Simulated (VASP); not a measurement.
# CuI (P4/nmm) in VASP: further runs

One crystal, CuI, is run at these levels: PBE; tasks: single point.

All numbers are computed with VASP 6.6.1; they aren't measurements. Logs are shortened: lines on timing, memory, paths and dates and some standing lists are left out, and cuts for length are marked.

## (1) The crystal as given

The structure is tetragonal, space group P4/nmm (No. 129). The conventional cell has a = 4.090 Å, b = 4.090 Å, c = 6.551 Å, α = 90.00°, β = 90.00°, γ = 90.00°. I (site symmetry 4mm) is surrounded by 4 Cu at 2.65 Å. Cu (site symmetry -4m2) has 4 I at 2.65 Å and 4 Cu at 2.89 Å as nearest neighbours.

Measurements of this composition are mostly on another form, of space group No. 216.

## (2) Single point, PBE

File INCAR:

```
SYSTEM = CuI
PREC     = Accurate       ! precision mode
ENCUT    = 220            ! plane-wave cutoff, eV
EDIFF    = 1E-6           ! SCF threshold, eV
ISMEAR   = 0              ! smearing method
SIGMA    = 0.05           ! smearing width, eV
LREAL    = .False.        ! projectors in reciprocal space
LASPH    = .True.         ! aspherical terms in the spheres
NELM     = 100            ! most SCF steps
ALGO     = Normal         ! electronic algorithm
ISIF     = 2              ! what is computed and relaxed
LWAVE    = .False.        ! write WAVECAR
LCHARG   = .False.        ! write CHGCAR
GGA      = PE             ! functional
NBANDS   = 26             ! bands
ADDGRID  = .False.
```

File KPOINTS:

```
Automatic mesh
0
Gamma
  3 3 2
  0 0 0
```

File POSCAR:

```
CuI
1.0
    4.0901961900      0.0000000000      0.0000000000
    0.0000000000      4.0901961900      0.0000000000
    0.0000000000      0.0000000000      6.5514580400
I Cu
2 2
Direct
    0.0121840000      0.4757450000      0.7465020000
    0.5096310000     -0.0232460000      0.2621510000
    0.0134950000     -0.0089700000     -0.0003610000
    0.4915550000      0.5177940000      0.0062190000
```

Potentials or basis: VASP PAW PBE potentials, release 64 (I, Cu).

Command:

```
> cat potpaw_PBE.64/I/POTCAR potpaw_PBE.64/Cu/POTCAR > POTCAR
> mpirun -np 1 vasp_std > vasp.out
```

OUTCAR:

```text
SYSTEM = CuI
   PREC = Accurate
   ENCUT = 220
   EDIFF = 1E-6
   ISMEAR = 0
   LREAL = .False.
   LASPH = .True.
   NELM = 100
   ISIF = 2
   GGA = PE

 Found     10 irreducible k-points:

 Following reciprocal coordinates:
            Coordinates               Weight
  0.000000  0.000000  0.000000      1.000000
  0.333333  0.000000  0.000000      2.000000
  0.000000  0.333333  0.000000      2.000000
  0.333333  0.333333  0.000000      2.000000
 -0.333333  0.333333  0.000000      2.000000
  0.000000  0.000000  0.500000      1.000000
   k-points           NKPTS =     10   k-points in BZ     NKDIM =     10   number of bands    NBANDS=     26
   number of dos      NEDOS =    301   number of ions     NIONS =      4
   total plane-waves  NPLWV =  12800
   dimension x,y,z NGX =    20 NGY =   20 NGZ =   32
   dimension x,y,z NGXF=    40 NGYF=   40 NGZF=   64
   ions per type =               2   2
   NGX,Y,Z   is equivalent  to a cutoff of   8.13,  8.13,  8.12 a.u.
   NGXF,Y,Z  is equivalent  to a cutoff of  16.26, 16.26, 16.24 a.u.
 SYSTEM =  CuI
   PREC   = accura    normal or accurate (medium, high low for compatibility)
   ISTART =      0    job   : 0-new  1-cont  2-samecut
   ICHARG =      2    charge: 1-file 2-atom 10-const
   ISPIN  =      1    spin polarized calculation?
   LNONCOLLINEAR =      F non collinear calculations
   LSORBIT =      F    spin-orbit coupling
   LASPH  =      T    aspherical Exc in radial PAW
   ENCUT  =  220.0 eV  16.17 Ry    4.02 a.u.   4.95  4.95  7.92*2*pi/ulx,y,z
   NELM   =    100;   NELMIN=  2; NELMDL= -5     # of ELM steps
   EDIFF  = 0.1E-05   stopping-criterion for ELM
   LREAL  =      F    real-space projection
   EDIFFG = 0.1E-04   stopping-criterion for IOM
   NSW    =      0    number of steps for IOM
   IBRION =     -1    ionic relax: 0-MD 1-quasi-New 2-CG
   NFREE  =      0    steps in history (QN), initial steepest desc. (CG)
   ISIF   =      2    stress and relaxation
   ISYM   =      2    0-nonsym 1-usesym 2-fastsym
   POTIM  = 0.5000    time-step for ionic-motion
   TEBEG  =    0.0;   TEEND  =   0.0 temperature during run
   PSTRESS=    0.0 pullay stress
   NELECT =      36.0000    total number of electrons
   NUPDOWN=      -1.0000    fix difference up-down
   EMIN   =  10.00;   EMAX   =-10.00  energy-range for DOS
   EFERMI =   0.00;   METHOD = LEGACY
   ISMEAR =     0;   SIGMA  =   0.05  broadening in eV -4-tet -1-fermi 0-gaus
   EFERMI_NEDOS =   21; number of points for ismear=-14 and -15
   IALGO  =     38    algorithm
   IMIX   =      4    mixing-type and parameters
     AMIX     =   0.40;   BMIX     =  1.00
     AMIX_MAG =   1.60;   BMIX_MAG =  1.00
  volume/ion in A,a.u.               =      27.40       184.91
  Fermi-wavevector in a.u.,A,eV,Ry     =   1.129536  2.134514 17.359028  1.275853
  Thomas-Fermi vector in A             =   2.266230
   LORBIT       =      0    0 simple, 1 ext, 2 COOP (PROOUT), +10 PAW based schemes
   GGA     = PE    functional components
   LHFCALC =     F    Hartree Fock is set to
   AEXX    =    0.0000 exact exchange contribution
   IVDW    =     0    specifies the selected vdW correction
   LEPSILON=     F    determine dielectric tensor
   LRPA    =     F    only Hartree local field effects (RPA)
 non-spin polarized calculation
 Gauss-broadening in eV      SIGMA  =   0.05
  energy-cutoff  :      220.00
  volume of cell :      109.60
 maximum number of plane-waves:       822
   NGX =  9   NGY =  9   NGZ = 15

 number of electron      35.9999815 magnetization

 Free energy of the ion-electron system (eV)
  ---------------------------------------------------
  ext. energy  EPLUGINS =         0.00000000
  ---------------------------------------------------
  free energy    TOTEN  =        -9.74963604 eV

  energy without entropy =       -9.74963604  energy(sigma->0) =       -9.74963604

 E-fermi :   4.6086     XC(G=0):  -8.9490

 val. band max:        4.3261735183   @ k =   0.0000   0.0000   0.0000
 cond. band min:       6.0837791133   @ k =   0.0000   0.0000   0.0000
 fundamental gap:      1.7576055950
 Fermi energy:         4.6086332664

 k-point     1 :       0.0000    0.0000    0.0000
  band No.  band energies     occupation
      1      -9.4485      2.00000
      2      -8.7628      2.00000
      3      -1.3289      2.00000
      4       0.6474      2.00000
      5       0.8179      2.00000
      6       0.8658      2.00000
[... 18 lines left out ...]
     25      12.8234      0.00000
     26      13.1794      0.00000

 k-point     2 :       0.3333    0.0000    0.0000
  band No.  band energies     occupation
      1      -9.0991      2.00000
      2      -8.7286      2.00000
      3      -0.7589      2.00000
      4      -0.2658      2.00000
      5       0.0230      2.00000
      6       0.6430      2.00000
[... 18 lines left out ...]
     25      11.4254      0.00000
     26      11.8382      0.00000

 k-point     3 :       0.0000    0.3333    0.0000
  band No.  band energies     occupation
      1      -9.0962      2.00000
      2      -8.7258      2.00000
      3      -0.7696      2.00000
      4      -0.3104      2.00000
      5       0.0062      2.00000
      6       0.6691      2.00000
[... 18 lines left out ...]
     25      11.4073      0.00000
     26      11.7820      0.00000

 k-point     4 :       0.3333    0.3333    0.0000
  band No.  band energies     occupation
      1      -8.8139      2.00000
      2      -8.6142      2.00000
      3      -0.7307      2.00000
      4      -0.6005      2.00000
      5       0.1628      2.00000
      6       0.6602      2.00000
[... 18 lines left out ...]
     25      12.5516      0.00000
     26      12.7678      0.00000

 k-point     5 :      -0.3333    0.3333    0.0000
  band No.  band energies     occupation
      1      -8.8159      2.00000
      2      -8.6122      2.00000
      3      -0.7292      2.00000
      4      -0.6070      2.00000
      5       0.1814      2.00000
      6       0.6272      2.00000
[... 18 lines left out ...]
     25      12.5679      0.00000
     26      12.7790      0.00000

 k-point     6 :       0.0000    0.0000    0.5000
  band No.  band energies     occupation
      1      -9.2661      2.00000
      2      -8.9881      2.00000
      3      -0.6773      2.00000
      4      -0.0050      2.00000
      5       0.7638      2.00000
      6       0.8036      2.00000
[... 18 lines left out ...]
     25      10.4699      0.00000
     26      11.8382      0.00000

 [... further k-points ...]

------------------------ aborting loop because EDIFF is reached ----------------------------------------

  FORCE on cell =-STRESS in cart. coord.  units (eV):
  Direction    XX          YY          ZZ          XY          YZ          ZX
  --------------------------------------------------------------------------------------
  -------------------------------------------------------------------------------------
  Total      -18.4159716    -17.8291902    -18.5377163     -0.0959754      0.4886961      0.4236269
  in kB     -269.2024294   -260.6249308   -270.9820785     -1.4029570      7.1437003      6.1925262
  external PRESSURE =    -266.9364796 kB  Pullay stress =       0.0000000 kB

 VOLUME and BASIS-vectors are now :
 -----------------------------------------------------------------------------
  energy-cutoff  :      220.00
  volume of cell :      109.60
      direct lattice vectors                 reciprocal lattice vectors
     4.090196190  0.000000000  0.000000000     0.244487050  0.000000000  0.000000000
     0.000000000  4.090196190  0.000000000     0.000000000  0.244487050  0.000000000
     0.000000000  0.000000000  6.551458040     0.000000000  0.000000000  0.152637778

 POSITION                                       TOTAL-FORCE (eV/Angst)
 -----------------------------------------------------------------------------------
      0.04983      1.94589      4.89068        -0.150319      0.029240     -0.327976
      2.08449      3.99512      1.71747         0.085694      0.301980      0.366769
      0.05520      4.05351      6.54909        -0.012282     -0.131710      0.103531
      2.01056      2.11788      0.04074         0.076907     -0.199510     -0.142324
 -----------------------------------------------------------------------------------
    total drift:                                0.007827      0.012460     -0.003120

  FREE ENERGIE OF THE ION-ELECTRON SYSTEM (eV)
  ---------------------------------------------------
  free  energy   TOTEN  =        -9.7496360448 eV

  energy  without entropy=       -9.7496360448  energy(sigma->0) =       -9.74963604
```

It took 7 s on 1 thread of AMD EPYC 9R45 (Zen 5), shared host; peak memory 0.1 GiB.

The run converged, but a check on its numbers failed (symmetry, net force, bounds or a known fault of this set-up), so they aren't taken as properties of the crystal.

Caveat: the k mesh is coarse (spacing up to 0.51 Å⁻¹), so the values aren't converged; the cutoff lies under the usual one of these potentials, so the numbers hold a large basis-set error; spin-orbit coupling is left out, which moves the levels of the heavy elements.

## (3) Single point, PBE

INCAR, as its differences from that of step 2:

```diff
@@ -2,3 +2,3 @@
 PREC     = Accurate       ! precision mode
-ENCUT    = 220            ! plane-wave cutoff, eV
+ENCUT    = 400            ! plane-wave cutoff, eV
 EDIFF    = 1E-6           ! SCF threshold, eV
```

File KPOINTS:

```
Automatic mesh
0
Gamma
  2 2 2
  0 0 0
```

File POSCAR:

```
CuI
1.0
    4.0901961900      0.0000000000      0.0000000000
    0.0000000000      4.0901961900      0.0000000000
    0.0000000000      0.0000000000      6.5514580400
I Cu
2 2
Direct
    0.0000000000      0.5000000000      0.7430343600
    0.5000000000      0.0000000000      0.2569656400
    0.0000000000      0.0000000000      0.0000000000
    0.5000000000      0.5000000000      0.0000000000
```

Potentials or basis: VASP PAW PBE potentials, release 64 (I, Cu).

Command:

```
> cat potpaw_PBE.64/I/POTCAR potpaw_PBE.64/Cu/POTCAR > POTCAR
> mpirun -np 1 vasp_std > vasp.out
```

OUTCAR:

```text
SYSTEM = CuI
   PREC = Accurate
   ENCUT = 400
   EDIFF = 1E-6
   ISMEAR = 0
   LREAL = .False.
   LASPH = .True.
   NELM = 100
   ISIF = 2
   GGA = PE

 Found      6 irreducible k-points:

 Following reciprocal coordinates:
            Coordinates               Weight
  0.000000  0.000000  0.000000      1.000000
  0.500000  0.000000  0.000000      2.000000
  0.500000  0.500000  0.000000      1.000000
  0.000000  0.000000  0.500000      1.000000
  0.500000  0.000000  0.500000      2.000000
[... 253 lines left out ...]
  Direction    XX          YY          ZZ          XY          YZ          ZX
  --------------------------------------------------------------------------------------
  -------------------------------------------------------------------------------------
  Total        2.8205529      2.8205529      1.3232706      0.0000000      0.0000000      0.0000000
  in kB       41.2304980     41.2304980     19.3434085      0.0000000      0.0000000      0.0000000
  external PRESSURE =      33.9348015 kB  Pullay stress =       0.0000000 kB

 VOLUME and BASIS-vectors are now :
 -----------------------------------------------------------------------------
  energy-cutoff  :      400.00
  volume of cell :      109.60
      direct lattice vectors                 reciprocal lattice vectors
     4.090196190  0.000000000  0.000000000     0.244487050  0.000000000  0.000000000
     0.000000000  4.090196190  0.000000000     0.000000000  0.244487050  0.000000000
     0.000000000  0.000000000  6.551458040     0.000000000  0.000000000  0.152637778

 POSITION                                       TOTAL-FORCE (eV/Angst)
 -----------------------------------------------------------------------------------
      0.00000      2.04510      4.86796        -0.000000      0.000000     -0.258587
      2.04510      0.00000      1.68350        -0.000000      0.000000      0.258587
      0.00000      0.00000      0.00000        -0.000000      0.000000      0.000000
      2.04510      2.04510      0.00000         0.000000     -0.000000      0.000000
 -----------------------------------------------------------------------------------
    total drift:                                0.000000      0.000000     -0.000000

  FREE ENERGIE OF THE ION-ELECTRON SYSTEM (eV)
  ---------------------------------------------------
  free  energy   TOTEN  =       -10.3393060332 eV

  energy  without entropy=      -10.3393060332  energy(sigma->0) =      -10.33930603
```

Run time: 11 s. Hardware: 1 thread of AMD EPYC 9R45 (Zen 5), shared host; peak memory 0.15 GiB.

These settings aren't checked as converged: the numbers below hold their error.

Results:

| Quantity | Value |
| --- | --- |
| Free energy | -10.3393 eV |
| Pressure | 3.4 GPa |
| Largest force | 0.259 eV/Å |
| Band gap on the k mesh | 1.65 eV, direct |

Caveat: the k mesh is coarse (spacing up to 0.77 Å⁻¹), so the values aren't converged; spin-orbit coupling is left out, which moves the levels of the heavy elements; this functional lacks dispersion, which binds the layers, so the pressure and a relaxed spacing across them are unreliable.

## (4) Single point, PBE

INCAR is that of step 3.

KPOINTS is that of step 3.

File POSCAR:

```
CuI
1.0
    4.0901961900      0.0000000000      0.0000000000
    0.0000000000      4.0901961900      0.0000000000
    0.0000000000      0.0000000000      6.5514580400
I Cu
2 2
Direct
    0.0121840000      0.4757450000      0.7465020000
    0.5096310000     -0.0232460000      0.2621510000
    0.0134950000     -0.0089700000     -0.0003610000
    0.4915550000      0.5177940000      0.0062190000
```

Command:

```
> cat potpaw_PBE.64/I/POTCAR potpaw_PBE.64/Cu/POTCAR > POTCAR
> mpirun -np 1 vasp_std > vasp.out
```

It took 14 s on 1 thread of AMD EPYC 9R45 (Zen 5), shared host; peak memory 0.16 GiB.

These settings aren't checked as converged: the numbers below hold their error.

Results:

```yaml
Free_energy: -10.3139 eV
Pressure: 3.7 GPa
Largest_force: 0.450 eV/Å
Band_gap_on_the_k_mesh: 1.69 eV, direct
```

Caveat: the k mesh is coarse (spacing up to 0.77 Å⁻¹), so the values aren't converged; spin-orbit coupling is left out, which moves the levels of the heavy elements.

## (5) Single point, PBE

INCAR, as its differences from that of step 4:

```diff
@@ -2,3 +2,3 @@
 PREC     = Accurate       ! precision mode
-ENCUT    = 400            ! plane-wave cutoff, eV
+ENCUT    = 650            ! plane-wave cutoff, eV
 EDIFF    = 1E-6           ! SCF threshold, eV
```

File KPOINTS:

```
Automatic mesh
0
Gamma
  2 2 1
  0 0 0
```

File POSCAR:

```
CuI
1.0
    4.0901961900      0.0000000000      0.0000000000
    0.0000000000      4.0901961900      0.0000000000
    0.0000000000      0.0000000000      6.5514580400
I Cu
2 2
Direct
    0.0000000000      0.5000000000      0.7430343600
    0.5000000000      0.0000000000      0.2569656400
    0.0000000000      0.0000000000      0.0000000000
    0.5000000000      0.5000000000      0.0000000000
```

Command:

```
> cat potpaw_PBE.64/I/POTCAR potpaw_PBE.64/Cu/POTCAR > POTCAR
> mpirun -np 1 vasp_std > vasp.out
```

Run time: 12 s. Hardware: 1 thread of AMD EPYC 9R45 (Zen 5), shared host; peak memory 0.2 GiB.

These settings aren't checked as converged: the numbers below hold their error.

What came out:

* Free energy: -10.4674 eV
* Pressure: 3.1 GPa
* Largest force: 0.382 eV/Å
* Band gap on the k mesh: 1.66 eV, direct

Caveat: the k mesh is coarse (spacing up to 0.96 Å⁻¹), so the values aren't converged; spin-orbit coupling is left out, which moves the levels of the heavy elements; this functional lacks dispersion, which binds the layers, so the pressure and a relaxed spacing across them are unreliable.

## (6) The reference run

An earlier run on the cell as given: functional PBE; potentials or basis VASP PAW PBE potentials, release 64 (I, Cu); cutoff 520 eV; k mesh 7 × 7 × 4; occupations fermi-dirac, width 0.05 eV; no spin polarisation.

* Pressure: 1.4 GPa
* Largest force: 0.154 eV/Å
* Band gap on the k mesh: 1.62 eV, direct
